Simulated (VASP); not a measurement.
# GaAs (P6_3mc) in VASP: further runs, part 2 of 2

VASP 6.6.1. Earlier steps stand in the parts before.

### 4 Relaxation of cell and atoms, LDA

This run uses another cell than the first one, of 22.06 Å³/atom, 0.973 times its volume.

Contents of INCAR:

```
PREC = Accurate ; ENCUT = 600
EDIFF = 1E-7 ; ISMEAR = 0
SIGMA = 0.03 ; LREAL = F
LASPH = T ; NELM = 80
ALGO = Normal ; ISIF = 3
LWAVE = F ; LCHARG = F
GGA = CA ; IBRION = 2
NSW = 90 ; EDIFFG = -0.005
KPAR = 2
```

Contents of KPOINTS:

```
regular mesh
0
Gamma
  12 12 5
```

Contents of POSCAR:

```
GaAs                                    
1.0
    3.9536176278      0.0000000000      0.0000000000
   -1.9768088139      3.4239333025     -0.0000000000
    0.0000000000      0.0000000000      6.5190766926
  Ga              As            
     2     2
Direct
     0.3333333300000021    0.6666666699999979    0.9999832542000122
     0.6666666699999979    0.3333333300000021    0.4999832542000122
     0.3333333300000021    0.6666666699999979    0.3740167457999901
     0.6666666699999979    0.3333333300000021    0.8740167457999901
```

Potentials or basis: VASP PAW LDA potentials, release 64 (Ga_d, As).

Command:

```bash
> cat potpaw_LDA.64/Ga_d/POTCAR potpaw_LDA.64/As/POTCAR > POTCAR
> mpirun -np 2 vasp_std > vasp.out
```

OUTCAR:

```text
PREC = Accurate
   ENCUT = 600
   EDIFF = 1E-7
   ISMEAR = 0
   LREAL = F
   LASPH = T
   NELM = 80
   ISIF = 3
   GGA = CA
   IBRION = 2
   NSW = 90
   EDIFFG = -0.005

 ion  position               nearest neighbor table
   1  0.333  0.667  1.000-   4 2.43   4 2.43   4 2.43   3 2.44
   2  0.667  0.333  0.500-   3 2.43   3 2.43   3 2.43   4 2.44
   3  0.333  0.667  0.374-   2 2.43   2 2.43   2 2.43   1 2.44
   4  0.667  0.333  0.874-   1 2.43   1 2.43   1 2.43   2 2.44

  LATTYP: Found a hexagonal cell.
 ALAT       =     3.9536176278
 C/A-ratio  =     1.6488890192

  Lattice vectors:

 A1 = (   3.9536176278,   0.0000000000,   0.0000000000)
 A2 = (  -1.9768088139,   3.4239333025,   0.0000000000)
 A3 = (   0.0000000000,   0.0000000000,   6.5190766926)

Analysis of symmetry for initial positions (statically):
=====================================================================
 Subroutine PRICEL returns:
 Original cell was already a primitive cell.

 Routine SETGRP: Setting up the symmetry group for a
 hexagonal supercell.

 Subroutine GETGRP returns: Found 12 space group operations
 (whereof  6 operations were pure point group operations)
 out of a pool of 24 trial point group operations.

The static configuration has the point symmetry C_3v.
 The point group associated with its full space group is C_6v.

Analysis of symmetry for dynamics (positions and initial velocities):
=====================================================================
 Subroutine PRICEL returns:
 Original cell was already a primitive cell.

 Routine SETGRP: Setting up the symmetry group for a
 hexagonal supercell.

 Subroutine GETGRP returns: Found 12 space group operations
 (whereof  6 operations were pure point group operations)
 out of a pool of 24 trial point group operations.

The dynamic configuration has the point symmetry C_3v.
[... 131 lines left out ...]
   AEXX    =    0.0000 exact exchange contribution
   IVDW    =     0    specifies the selected vdW correction
   LEPSILON=     F    determine dielectric tensor
   LRPA    =     F    only Hartree local field effects (RPA)
 conjugate gradient relaxation of ions
 non-spin polarized calculation
 Gauss-broadening in eV      SIGMA  =   0.03
  energy-cutoff  :      600.00
  volume of cell :       88.25
 maximum number of plane-waves:      2985
 NGX is ok and might be reduce to    32
   NGX = 15   NGY = 15   NGZ = 27

--------------------------------------- Ionic step        1  -------------------------------------------

 number of electron      36.0000001 magnetization

 Free energy of the ion-electron system (eV)
  ---------------------------------------------------
  ext. energy  EPLUGINS =         0.00000000
  ---------------------------------------------------
  free energy    TOTEN  =       -19.23880416 eV

  energy without entropy =      -19.23880416  energy(sigma->0) =      -19.23880416

------------------------ aborting loop because EDIFF is reached ----------------------------------------

  FORCE on cell =-STRESS in cart. coord.  units (eV):
  Direction    XX          YY          ZZ          XY          YZ          ZX
  --------------------------------------------------------------------------------------
  -------------------------------------------------------------------------------------
  Total       -0.0029472     -0.0029472     -0.0015561      0.0000000      0.0000000      0.0000000
  in kB       -0.0535067     -0.0535067     -0.0282524      0.0000000      0.0000000      0.0000000
  external PRESSURE =      -0.0450886 kB  Pullay stress =       0.0000000 kB
[... 63 lines left out ...]
--------------------------------------- Ionic step        3  -------------------------------------------

 number of electron      36.0000001 magnetization

 Free energy of the ion-electron system (eV)
  ---------------------------------------------------
  ext. energy  EPLUGINS =         0.00000000
  ---------------------------------------------------
  free energy    TOTEN  =       -19.23881296 eV

  energy without entropy =      -19.23881296  energy(sigma->0) =      -19.23881296

 E-fermi :   4.2696     XC(G=0): -10.0129

 val. band max:        4.1318512797   @ k =   0.0000   0.0000   0.0000
 cond. band min:       4.6473083092   @ k =   0.0000   0.0000   0.0000
 fundamental gap:      0.5154570295
 Fermi energy:         4.2696005098

 k-point     1 :       0.0000    0.0000    0.0000
  band No.  band energies     occupation
      1     -11.0340      2.00000
      2     -10.9499      2.00000
      3     -10.9463      2.00000
      4     -10.9463      2.00000
      5     -10.9330      2.00000
      6     -10.9330      2.00000
[... 589 lines left out ...]
     21       7.6628      0.00000
     22       9.0490      0.00000

 [... further k-points ...]

------------------------ aborting loop because EDIFF is reached ----------------------------------------

  FORCE on cell =-STRESS in cart. coord.  units (eV):
  Direction    XX          YY          ZZ          XY          YZ          ZX
  --------------------------------------------------------------------------------------
  -------------------------------------------------------------------------------------
  Total       -0.0027906     -0.0027906      0.0199480      0.0000000      0.0000000      0.0000000
  in kB       -0.0506683     -0.0506683      0.3621970      0.0000000      0.0000000      0.0000000
  external PRESSURE =       0.0869535 kB  Pullay stress =       0.0000000 kB
[... 19 lines left out ...]
  FREE ENERGIE OF THE ION-ELECTRON SYSTEM (eV)
  ---------------------------------------------------
  free  energy   TOTEN  =       -19.2388129579 eV

  energy  without entropy=      -19.2388129579  energy(sigma->0) =      -19.23881296

 reached required accuracy - stopping structural energy minimisation
```

CONTCAR:

```text
GaAs
   1.00000000000000
     3.9534704274222583    0.0000000000000000    0.0000000000000000
    -1.9767352137111291    3.4238058232334319   -0.0000000000000000
    -0.0000000000000000    0.0000000000000000    6.5189485340910176
  Ga              As
     2     2
Direct
     0.3333333300000021    0.6666666699999979    0.0000520170031263
     0.6666666699999979    0.3333333300000021    0.5000520170031262
     0.3333333300000021    0.6666666699999979    0.3739479829968762
     0.6666666699999979    0.3333333300000021    0.8739479829968761

  0.00000000E+00  0.00000000E+00  0.00000000E+00
  0.00000000E+00  0.00000000E+00  0.00000000E+00
  0.00000000E+00  0.00000000E+00  0.00000000E+00
  0.00000000E+00  0.00000000E+00  0.00000000E+00
```

It took 83 s on 2 MPI ranks of Intel Xeon Platinum 8175M at 2.50GHz (Skylake/Cascade Lake), shared host; peak memory 0.26 GiB.

What came out:

* Free energy: -19.2388 eV
* Energy gained by relaxing: 0.0 meV/atom
* Ionic steps: 3
* Pressure after relaxing: 0.0 GPa
* Band gap on the k mesh: 0.52 eV, direct

Final structure:
```yaml
crystal:
  lattice:
    - [3.95347, 0.00000, 0.00000]
    - [-1.97674, 3.42381, 0.00000]
    - [0.00000, 0.00000, 6.51895]
  atoms:
    - { symbol: Ga, position: [0.33333, 0.66667, 0.00005] }
    - { symbol: Ga, position: [0.66667, 0.33333, 0.50005] }
    - { symbol: As, position: [0.33333, 0.66667, 0.37395] }
    - { symbol: As, position: [0.66667, 0.33333, 0.87395] }
```

Caveat: an odd mesh through Γ misses points on the zone boundary, where band edges often lie. Expect the measured gap to be larger: semilocal functionals such as LDA lack the derivative discontinuity.
